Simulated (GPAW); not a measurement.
# Nb (Im-3m) in GPAW: further runs, part 2 of 2

GPAW 26.7.0.

## 3. Eps q, r2SCAN

File run.py:

```python
import numpy as np
from ase import Atoms
from ase.dft.bandgap import bandgap
from ase.io import write
from gpaw import GPAW, PW
from gpaw.response.df import DielectricFunction

atoms = Atoms(['Nb'],
              cell=[[-1.66395, 1.66395, 1.66395],
                    [1.66395, -1.66395, 1.66395],
                    [1.66395, 1.66395, -1.66395]],
              scaled_positions=[[0.0, 0.0, 0.0]],
              pbc=True)

calc = GPAW(mode=PW(450),
            xc='MGGA_X_R2SCAN+MGGA_C_R2SCAN',
            kpts={'size': (9, 9, 9), 'gamma': True},
            occupations={'name': 'fermi-dirac', 'width': 0.05},
            nbands=15,
            convergence={'density': 1e-06},
            maxiter=150,
            txt='gpaw.txt')
atoms.calc = calc
energy = atoms.get_potential_energy()
calc.write('gs.gpw')
write('result.traj', atoms)
print(f'Energy: {energy:.6f} eV')
print('Fermi level:', round(calc.get_fermi_level(), 4), 'eV')
print(f'Gap: {bandgap(calc)[0]:.4f} eV, direct: {bandgap(calc, direct=True)[0]:.4f} eV')

dense = calc.fixed_density(kpts={'size': (14, 14, 14), 'gamma': True},
                           nbands=23, convergence={'bands': 17, 'eigenstates': 1e-7},
                           update_fermi_level=True, txt='dense.txt')
dense.write('dense.gpw', mode='all')

df = DielectricFunction('dense.gpw', frequencies=np.array([0.0]), hilbert=False, eta=0.001,
                        ecut=60, nbands=17, txt='df.txt')
for q_c in [[0.0714285714, 0.0714285714, 0.0714285714], [0.1428571429, 0.1428571429, 0.1428571429], [0.2142857143, 0.2142857143, 0.2142857143], [0.2857142857, 0.2857142857, 0.2857142857], [0.5, 0.5, 0.5], [0.7142857143, 0.7142857143, 0.7142857143], [0.9285714286, 0.9285714286, 0.9285714286], [0.0714285714, 0.0714285714, 0.0], [0.1428571429, 0.1428571429, 0.0], [0.2142857143, 0.2142857143, 0.0], [0.2857142857, 0.2857142857, 0.0], [0.5, 0.5, 0.0], [0.7142857143, 0.7142857143, 0.0], [0.9285714286, 0.9285714286, 0.0]]:
    e0, e = df.get_dielectric_function(xc='RPA', q_c=q_c, filename=None)
    q = np.linalg.norm(2 * np.pi * np.array(q_c) @ atoms.cell.reciprocal())
    print(q_c, f'|q| = {q:.4f} 1/A: eps {e0[0].real:.4f} without, {e[0].real:.4f} with local fields')
```

Potentials or basis: GPAW PAW data sets (gpaw-data 1.2.1), pw.

On the command line:

```bash
OMP_NUM_THREADS=1 python run.py
```

gpaw.txt:

```text
__  _  _
 | _ |_)|_||  |
 |__||  | ||/\| - 26.7.0

Input parameters:
  mode=PW(ecut=450.00000000000006),
  convergence={'density': 1e-06},
  kpts=MonkhorstPack(size=(9, 9, 9), gamma=True),
  maxiter=150,
  nbands=15,
  occupations=Occupations(name='fermi-dirac', width=0.05),
  xc=XC(name='MGGA_X_R2SCAN+MGGA_C_R2SCAN')

Diagonalizing LCAO Hamiltonian
Converting LCAO to pw mode

       Nb

Atoms  # Å, Bohr magnetons
|   | symbol |        x |        y |        z |    initial magnetic moments |
|---|--------|----------|----------|----------|-----------------------------|
| 0 |     Nb | 0.000000 | 0.000000 | 0.000000 | ( 0.0000,  0.0000,  0.0000) |

Unit cell  # Å
| periodic |         x |         y |         z |  lengths |     angles |
|----------|-----------|-----------|-----------|----------|------------|
|      yes | -1.663950 |  1.663950 |  1.663950 | 2.882046 | 109.471221 |
|      yes |  1.663950 | -1.663950 |  1.663950 | 2.882046 | 109.471221 |
|      yes |  1.663950 |  1.663950 | -1.663950 | 2.882046 | 109.471221 |

Number of symmetries: 48
Symmetry operations  # r_c * U_cc + t_c -> r_c
|    | kind |            matrix            |
|----|------|------------------------------|
|  0 |  σ   |  1, 1, 1,  0, 0,-1,  0,-1, 0 |
|  1 |  C4  |  1, 1, 1,  0, 0,-1, -1, 0, 0 |
|  2 |  C2  |  1, 1, 1,  0,-1, 0,  0, 0,-1 |
|  3 |  S6  |  1, 1, 1,  0,-1, 0, -1, 0, 0 |
|  4 |  S6  |  1, 1, 1, -1, 0, 0,  0, 0,-1 |
|  5 |  C4  |  1, 1, 1, -1, 0, 0,  0,-1, 0 |
|  6 |  E   |  1, 0, 0,  0, 1, 0,  0, 0, 1 |
|  7 |  σ   |  1, 0, 0,  0, 1, 0, -1,-1,-1 |
|  8 |  σ   |  1, 0, 0,  0, 0, 1,  0, 1, 0 |
|  9 |  C3  |  1, 0, 0,  0, 0, 1, -1,-1,-1 |
| 10 |  C3  |  1, 0, 0, -1,-1,-1,  0, 1, 0 |
| 11 |  σ   |  1, 0, 0, -1,-1,-1,  0, 0, 1 |
| 12 |  σ   |  0, 1, 0,  1, 0, 0,  0, 0, 1 |
| 13 |  C2  |  0, 1, 0,  1, 0, 0, -1,-1,-1 |
| 14 |  C3  |  0, 1, 0,  0, 0, 1,  1, 0, 0 |
| 15 |  S4  |  0, 1, 0,  0, 0, 1, -1,-1,-1 |
| 16 |  S4  |  0, 1, 0, -1,-1,-1,  1, 0, 0 |
| 17 |  C3  |  0, 1, 0, -1,-1,-1,  0, 0, 1 |
| 18 |  C3  |  0, 0, 1,  1, 0, 0,  0, 1, 0 |
| 19 |  S4  |  0, 0, 1,  1, 0, 0, -1,-1,-1 |
| 20 |  σ   |  0, 0, 1,  0, 1, 0,  1, 0, 0 |
| 21 |  C3  |  0, 0, 1,  0, 1, 0, -1,-1,-1 |
| 22 |  C2  |  0, 0, 1, -1,-1,-1,  1, 0, 0 |
| 23 |  S4  |  0, 0, 1, -1,-1,-1,  0, 1, 0 |
| 24 |  C4  |  0, 0,-1,  1, 1, 1,  0,-1, 0 |
| 25 |  σ   |  0, 0,-1,  1, 1, 1, -1, 0, 0 |
| 26 |  S6  |  0, 0,-1,  0,-1, 0,  1, 1, 1 |
| 27 |  C2  |  0, 0,-1,  0,-1, 0, -1, 0, 0 |
| 28 |  C4  |  0, 0,-1, -1, 0, 0,  1, 1, 1 |
| 29 |  S6  |  0, 0,-1, -1, 0, 0,  0,-1, 0 |
| 30 |  S6  |  0,-1, 0,  1, 1, 1,  0, 0,-1 |
| 31 |  C4  |  0,-1, 0,  1, 1, 1, -1, 0, 0 |
| 32 |  C4  |  0,-1, 0,  0, 0,-1,  1, 1, 1 |
| 33 |  S6  |  0,-1, 0,  0, 0,-1, -1, 0, 0 |
[... 75 lines left out ...]
    projectors
    | kind |    occ | energy [eV] | rcut [Å] |
    |------|--------|-------------|----------|
    |   4s |  2.000 |     -58.361 |    1.323 |
    |   5s |  1.000 |      -3.980 |    1.323 |
    |   4p |  6.000 |     -34.526 |    1.323 |
    |   5p |  0.000 |      -1.111 |    1.323 |
    |   4d |  4.000 |      -3.041 |    1.244 |
    |    d |        |      24.171 |    1.244 |

    Using partial waves for Nb as LCAO basis

Reference energy: -103906.147789  # eV

eigensolver:
  PPCG
  Converge bands: occupied
  niter=2

density mixing:
  MSR1-Mixer
  Pratt-step length: 0.05
  Maximum mixing coefficient: 0.75
  Old densities: 10
  SVD Regularization: 0.005
  Good broyden scale: 1.0
  Trust region scale: 1.0
  Backstep threshold: 4.0
  History deletion threshold: 6.0
  Fourier metric: weight=20.0, sigma=0.015

occupation numbers:
  Fermi-Dirac:
    width: 0.0500  # eV

poisson solver:
  ecut: 3600.0000000000005  # eV

xc functional:
  name: MGGA_X_R2SCAN+MGGA_C_R2SCAN with 2 nearest neighbor stencil

convergence criteria:
- Maximum integral of absolute [dens]ity change: 1e-06 electrons / valence electron
- Maximum [total energy] change in last 3 cyles: 0.0005 eV / valence electron
- Maximum integral of absolute [eigenst]ate change: 4e-08 eV^2 / valence electron
maximum number of iterations: 150

SCF iterations
|iter     | |      energy | eigst |  dens |
|---------|-|-------------|-------|-------|
|iter:   1| |  -26.328911 | +0.09 |       |
|iter:   2| |  -22.084465 | -1.78 | -1.02 |
|iter:   3| |  -21.789217 | -1.68 | -1.07 |
|iter:   4| |  -21.766549 | -2.00 | -1.45 |
|iter:   5| |  -21.773214 | -3.32 | -2.17 |
|iter:   6| |  -21.774079 | -3.98 | -2.59 |
|iter:   7| |  -21.774082c| -6.67 | -3.73 |
|iter:   8| |  -21.774080c| -7.24 | -4.07 |
|iter:   9| |  -21.774081c| -7.79c| -4.92 |
|iter:  10| |  -21.774081c| -8.40c| -5.53 |
|iter:  11| |  -21.774081c| -9.60c| -6.39c|

Converged in 11 steps
Energy contributions relative to reference atoms: (reference = -103906.147789)

Energy contributions:
  Kinetic:          -7.195359
  Coulomb:           2.109893
  Zero:             -0.076369
  External:          0.000000
  Xc:              -16.606728
  Entropy:          -0.011034
  Spinorbit:         0.000000
  ----------------------------
  Free energy:     -21.779597
  Extrapolated:    -21.774081

dipole moment: (-6.098789, -6.098789, -6.098789)  # |e|*Ang

Fermi level: 10.986
Eigenvalues  # (at kpt = [0.000, 0.000, 0.000])
| band index |      eig [eV] | occ [0-2] |
|------------|---------------|-----------|
|          0 |       -45.202 |     2.000 |
|          1 |       -19.835 |     2.000 |
|          2 |       -19.835 |     2.000 |
|          3 |       -19.835 |     2.000 |
|          4 |         4.772 |     2.000 |
|          5 |        11.430 |     0.000 |
|          6 |        11.430 |     0.000 |
|          7 |        11.430 |     0.000 |
|          8 |        14.468 |     0.000 |
|          9 |        14.468 |     0.000 |
|         10 |        26.073 |     0.000 |
|         11 |        26.073 |     0.000 |
|         12 |        26.073 |     0.000 |
|        ... |               |           |
|         14 |        36.685 |     0.000 |

No gap
No difference between direct/indirect transitions
# Writing to gs.gpw (mode='')
```

df.txt:

```text
FrequencyGridDescriptor(from 0.000 to 0.000 eV, 1 points)
FrequencyGridDescriptor(from 0.000 to 0.000 eV, 1 points)

Calculating chi0 body with:
    Ground state adapter containing:
    Number of spins: 1
    Number of kpoints: 2744
    Number of irreducible kpoints: 104
    Number of completely occupied states: 5
    Number of partially occupied states: 8

    Linear response parametrization:
    q_c: [0.0714285714, 0.0714285714, 0.0714285714]
    Number of frequency points: 1
    Planewave cutoff: 60.0
    Number of bands: 17
    Number of planewaves: 16
    Broadening (eta): 0.001

Integrating chi0 body.
[... 18 lines left out ...]
    Linear response parametrization:
    q_c: [0.1428571429, 0.1428571429, 0.1428571429]
    Number of frequency points: 1
    Planewave cutoff: 60.0
    Number of bands: 17
    Number of planewaves: 19
    Broadening (eta): 0.001

Integrating chi0 body.

Symmetries of q_c:
    Direct symmetries (Uq -> q): 6
    Indirect symmetries (TUq -> q): 0
In total 6 allowed symmetries.

Integral kind: response function

Finished calculating chi0

[... 11 further blocks of this kind ...]
Calculating chi0 body with:
    Ground state adapter containing:
    Number of spins: 1
    Number of kpoints: 2744
    Number of irreducible kpoints: 104
    Number of completely occupied states: 5
    Number of partially occupied states: 8

    Linear response parametrization:
    q_c: [0.9285714286, 0.9285714286, 0.0]
    Number of frequency points: 1
    Planewave cutoff: 60.0
    Number of bands: 17
    Number of planewaves: 18
    Broadening (eta): 0.001

Integrating chi0 body.

Symmetries of q_c:
    Direct symmetries (Uq -> q): 2
    Indirect symmetries (TUq -> q): 0
In total 2 allowed symmetries.

Integral kind: response function

Finished calculating chi0
```

Results:

| Quantity | Value |
| --- | --- |
| Free energy | -21.7796 eV |
| Band gap on the k mesh | none (metal or under the smearing width) |

Caveat: response on these states lacks terms of the Hamiltonian.
